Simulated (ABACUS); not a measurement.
# Nb (Im-3m) in ABACUS: equation of state, part 2 of 2

ABACUS 3.10.1. Earlier steps stand in the parts before.

### 8 Equation of state, PBE, 19.53 Å³/atom (volume scaled by 1.06)

INPUT

```
INPUT_PARAMETERS
suffix              Nb
calculation         scf
basis_type          pw
pseudo_dir          ./
symmetry            1
dft_functional      pbe
ecutwfc             82
pseudo_rcut         10
nspin               1
nbands              11
ks_solver           dav
smearing_method     fd
smearing_sigma      0.00367493
scf_thr             1e-08
scf_nmax            100
mixing_type         broyden
mixing_beta         0.7
cal_force           1
cal_stress          1
kpar                4
```

STRU

```
ATOMIC_SPECIES
Nb 92.9064 Nb.upf

LATTICE_CONSTANT
1.8897261246

LATTICE_VECTORS
-1.6965847559 1.6965847559 1.6965847559
1.6965847559 -1.6965847559 1.6965847559
1.6965847559 1.6965847559 -1.6965847559

ATOMIC_POSITIONS
Direct

Nb
0.0
1
0.0000000000 0.0000000000 0.0000000000 1 1 1
```

KPT

```
K_POINTS
0
Gamma
11 11 11 0 0 0
```

Potentials or basis: PseudoDojo NC SR 0.4.1 PBE standard, plane waves.

On the command line:

```bash
$ OMP_NUM_THREADS=1 mpirun -np 4 abacus > log
```

running log:

```text
ABACUS v3.10.1

               Atomic-orbital Based Ab-initio Computation at UStc

 ------------------------------------------------------------------------------------

 READING GENERAL INFORMATION
                           global_out_dir = OUT.Nb/
                           global_in_card = INPUT
                               pseudo_dir = ./
                              orbital_dir =
                                    DSIZE = 4
                                    GSIZE = 1

 READING UNITCELL INFORMATION
                                    ntype = 1
                  lattice constant (Bohr) = 1.88973
              lattice constant (Angstrom) = 1

 READING ATOM TYPE 1
                               atom label = Nb
                      L=0, number of zeta = 1
                      L=1, number of zeta = 1
                      L=2, number of zeta = 1
             number of atom for this type = 1

                        TOTAL ATOM NUMBER = 1
DIRECT COORDINATES
    atom                   x                   y                   z     mag                  vx                  vy                  vz
taud_Nb1            0.0000000000        0.0000000000        0.0000000000  0.0000        0.0000000000        0.0000000000        0.0000000000

                          Volume (Bohr^3) = 131.821
                             Volume (A^3) = 19.5338

 Lattice vectors: (Cartesian coordinate: in unit of a_0)
             -1.69658            +1.69658            +1.69658
             +1.69658            -1.69658            +1.69658
             +1.69658            +1.69658            -1.69658
 Reciprocal vectors: (Cartesian coordinate: in unit of 2 pi/a_0)
                   +0            +0.29471            +0.29471
             +0.29471                  +0            +0.29471
             +0.29471            +0.29471                  +0
 The esolver type has been set to : ksdft_pw

                PAO radial cut off (Bohr) = 10

 Read in pseudopotential file is Nb.upf
                     pseudopotential type = NC
          exchange-correlation functional = PBE
                 nonlocal core correction = 1
                        valence electrons = 13
                                     lmax = 2
                           number of zeta = 4
[... 5 lines left out ...]
                           L of projector = 2
                           L of projector = 2
     initial pseudo atomic orbital number = 10

 SETUP THE ELECTRONS NUMBER
            electron number of element Nb = 13
      total electron number of element Nb = 13
            AUTOSET number of electrons:  = 13
                           occupied bands = 7
                                   NBANDS = 11
                                   NLOCAL = 9

%%%%%%%%%%%%%%%%%%%%%%%%%%%%%%%%%%%%%%%%%%%%%%%%%%%%%%%%%%%%%%%%%%%%%%%%%%%%%%%%%%%%%%%%%%%%%%%%%%%%%%%%%%
 Warning: the number of valence electrons in pseudopotential > 5 for Nb: [Kr] 4d4 5s1
 Pseudopotentials with additional electrons can yield (more) accurate outcomes, but may be less efficient.
 If you're confident that your chosen pseudopotential is appropriate, you can safely ignore this warning.
%%%%%%%%%%%%%%%%%%%%%%%%%%%%%%%%%%%%%%%%%%%%%%%%%%%%%%%%%%%%%%%%%%%%%%%%%%%%%%%%%%%%%%%%%%%%%%%%%%%%%%%%%%

 SETUP THE PLANE WAVE BASIS
 energy cutoff for charge/potential (unit:Ry) = 328
            fft grid for charge/potential = [ 32, 32, 32 ]
                        fft grid division = [ 1, 1, 1 ]
        big fft grid for charge/potential = [ 32, 32, 32 ]
                                     nbxx = 32768
                                     nrxx = 32768

 SETUP PLANE WAVES FOR CHARGE/POTENTIAL
                    number of plane waves = 13115
                         number of sticks = 749

 PARALLEL PW FOR CHARGE/POTENTIAL
[... 94 lines left out ...]

                               nkstot now = 56
[... K-POINTS DIRECT COORDINATES: 56 rows ...]

           k-point number in this process = 14
       minimum distributed K point number = 14
[... stars of the k points ...]

[... K-POINTS CARTESIAN COORDINATES: 14 rows ...]

[... K-POINTS DIRECT COORDINATES: 14 rows ...]

 SETUP PLANE WAVES FOR WAVE FUNCTIONS
     energy cutoff for wavefunc (unit:Ry) = 82
              fft grid for wave functions = [ 32, 32, 32 ]
                    number of plane waves = 2347
                         number of sticks = 241

 PARALLEL PW FOR WAVE FUNCTIONS
     PROC   COLUMNS(POT)             PW
        1            241           2347
 --------------- sum -------------------
        1            241           2347

 SETUP NONLOCAL PSEUDOPOTENTIALS IN PLANE WAVE BASIS
 Nb non-local projectors:
 projector 1 L=0
 projector 2 L=0
 projector 3 L=1
 projector 4 L=1
 projector 5 L=2
 projector 6 L=2
      TOTAL NUMBER OF NONLOCAL PROJECTORS = 18

 Init Non-Local PseudoPotential table :
 Init Non-Local-Pseudopotential done.

                                     npwx = 1658

 Make real space PAO into reciprocal space.
       max mesh points in Pseudopotential = 1001
     dq(describe PAO in reciprocal space) = 0.01
                                    max q = 1091

 number of pseudo atomic orbitals for Nb is 4
WARNING: norm of atomic wavefunction # 3 of atomic type Nb is 0.999884, renormalized
WARNING: norm of atomic wavefunction # 4 of atomic type Nb is 0.999302, renormalized

 -------------------------------------------
 SELF-CONSISTENT
 -------------------------------------------
                                 init_chg = atomic

 PW ALGORITHM --------------- ION=   1  ELEC=   1--------------------------------
 Notice: Threshold on eigenvalues was too large.
 hsover_error=0.13 > DRHO=0.102087
 Origin diag ethr = 0.01
 New diag ethr = 0.000785281

 Density error is 0.103901287855
                          Error Threshold = 0.000785280964925
----------------------------------------------------------
     Energy           Rydberg                 eV
----------------------------------------------------------
 E_KohnSham     -124.5476417602      -1694.5576004013
 E_Harris       -126.5311101262      -1721.5440719818
 E_Fermi        1.2524932337         17.0410446848
----------------------------------------------------------
[... 51 lines left out ...]
 Density error is 1.46216049341e-09
                          Error Threshold = 5.83814693132e-10
----------------------------------------------------------
     Energy           Rydberg                 eV
----------------------------------------------------------
 E_KohnSham     -124.5681043174      -1694.8360077745
 E_KS(sigma->0) -124.5675817275      -1694.8288975749
 E_Harris       -124.5680496432      -1694.8352638948
 E_band         -6.3588532596        -86.5166370769
 E_one_elec     -18.4979684455       -251.6777722833
 E_Hartree      15.8947109643        216.2586371778
 E_xc           -26.0475503186       -354.3951032742
 E_Ewald        -95.9162513379       -1305.0075489956
 E_entropy(-TS) -0.0010451797        -0.0142203992
 E_descf        0.0000000000         0.0000000000
 E_exx          0.0000000000         0.0000000000
 E_Fermi        1.2007307703         16.3367802405
----------------------------------------------------------

 charge density convergence is achieved
 final etot is -1694.8360078 eV
 EFERMI = 16.336780241 eV

 STATE ENERGY(eV) AND OCCUPATIONS    NSPIN == 1
 1/14 kpoint (Cartesian) = 0.0000 0.0000 0.0000 (1601 pws)
       1       -38.1215     0.00150263
       2       -13.5875     0.00150263
       3       -13.5875     0.00150263
       4       -13.5875     0.00150263
       5        10.6056     0.00150263
       6        16.7325    5.49334e-07
       7        16.7325    5.49334e-07
       8        16.7325    5.49334e-07
       9        19.3768    5.90439e-30
      10        19.3768    5.90439e-30
      11        30.4101        0.00000
[... 53 lines left out ...]
 6/14 kpoint (Cartesian) = 0.13396 -0.13396 0.0000 (1647 pws)
       1       -37.9483      0.0180316
       2       -14.6162      0.0180316
       3       -13.9168      0.0180316
       4       -13.5947      0.0180316
       5        12.9748      0.0180316
       6        14.9455      0.0180316
       7        18.0621    1.86432e-17
       8        19.3867    5.81362e-29
       9        19.9523    7.10608e-34
      10        21.8994    8.69606e-51
      11        27.4586        0.00000

[... levels at 8 further k points ...]

------------------------------------------------------------------------------------------
 TOTAL-FORCE (eV/Angstrom)
------------------------------------------------------------------------------------------
                       Nb1         0.0000000000         0.0000000000         0.0000000000
------------------------------------------------------------------------------------------

----------------------------------------------------------------
 TOTAL-STRESS (KBAR)
----------------------------------------------------------------
      -104.8637347849        -0.0000000000        -0.0000000000
        -0.0000000000      -104.8637347849         0.0000000000
         0.0000000000         0.0000000000      -104.8637347849
----------------------------------------------------------------
 TOTAL-PRESSURE: -104.863735 KBAR

 --------------------------------------------
 !FINAL_ETOT_IS -1694.8360077744987393 eV
 --------------------------------------------
```

What came out:

- Free energy: -1694.8360 eV
- Pressure: -10.5 GPa
- Band gap on the k mesh: none (metal or under the smearing width)

### 9 Equation of state, PBE

Potentials or basis: PseudoDojo NC SR 0.4.1 PBE standard, plane waves.

No new run: the results of the series are fitted here.

Results:

```
Equilibrium volume                      : 18.24 Å³/atom
Bulk modulus                            : 171 GPa
Pressure derivative of the bulk modulus : 3.3
```

Energy against volume, from the lowest point:
```
volume (Å³/atom)  energy (meV/atom)
          17.322              25.45
          17.691               8.22
          18.060               0.00
          18.428               0.11
          18.797               7.85
          19.165              22.57
          19.534              43.64
```

### 10 Comparison with measurements

Step 9. Against the measured bulk modulus of Nb, 169 GPa (quoted in “Pressure effects on the electronic structure and superconductivity of (TaNb)0.67(HfZrTi)0.33 high entropy alloy”, 2019, arxiv:1910.08312), the calculated 171 GPa is off by +1.3 %. The fit is for a static lattice scaled at fixed shape and fixed fractional positions.
